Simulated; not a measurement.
All cells below were computed with r2SCAN (plane-wave PAW, no spin polarisation, atoms fixed as given).

Task: Which of them gave these results: no gap, pressure 3.2 GPa, largest force 0.95 eV/Å, largest positive Bader charge +0.86 e?
A.
Y2Pt2Pb (500 eV, 5×5×9 mesh on the cell that ran, as a rule the primitive one, fermi-dirac 0.1 eV)
```
Y Pt Pb
1.0
     7.67887    0.00000    0.00000
     0.00000    7.67887    0.00000
     0.00000    0.00000    3.65430
Y Pt Pb
4 4 2
Cartesian
  1.3392 5.1786 1.8272
  2.5002 1.3392 1.8272
  6.3397 2.5002 1.8272
  5.1786 6.3397 1.8272
  2.8896 6.7290 0.0000
  0.9499 2.8896 0.0000
  4.7893 0.9499 0.0000
  6.7290 4.7893 0.0000
  0.0000 0.0000 0.0000
  3.8394 3.8394 0.0000
```
B.
LaGeAu (500 eV, 7×7×3 mesh on the cell that ran, as a rule the primitive one, gaussian 0.0193 eV)
```
Ge Au La
1.0
     2.25517    3.90607    0.00000
    -2.25517    3.90607    0.00000
     0.00000    0.00000    8.02504
Ge Au La
2 2 2
Direct
  0.33330 0.33340 0.22890
  0.66660 0.66670 0.72890
  0.33330 0.33340 0.77000
  0.66660 0.66670 0.27000
  0.00000 0.00000 0.00420
  0.00000 0.00000 0.50420
```
C.
Zr2Si (500 eV, 8×8×8 mesh on the cell that ran, as a rule the primitive one, fermi-dirac 0.011 eV)
Space group I4/mcm (No. 140). a = 6.550 Å, b = 6.550 Å, c = 5.347 Å, α = 90.00°, β = 90.00°, γ = 90.00°
| atom | site | symmetry | x | y | z |
| --- | --- | --- | --- | --- | --- |
| Si | 4a | 422 | 0.0000 | 0.0000 | 0.2500 |
| Zr | 8h | m.2m | 0.6670 | 0.1670 | 0.5000 |

Result: C. The others gave Y2Pt2Pb: no gap, 5.2 GPa; LaGeAu: no gap, 0.8 GPa.

Origins: Y2Pt2Pb, a known structure type with other elements, at an estimated volume; LaGeAu, a known structure type with other elements, at an estimated volume; Zr2Si, a database entry at a rescaled volume.

Cost: 3 timed runs behind this (inputs of 6 to 10 atoms) needed 57 s to 5.5 min of wall time each, on one thread (processor not recorded). The program was a development build.
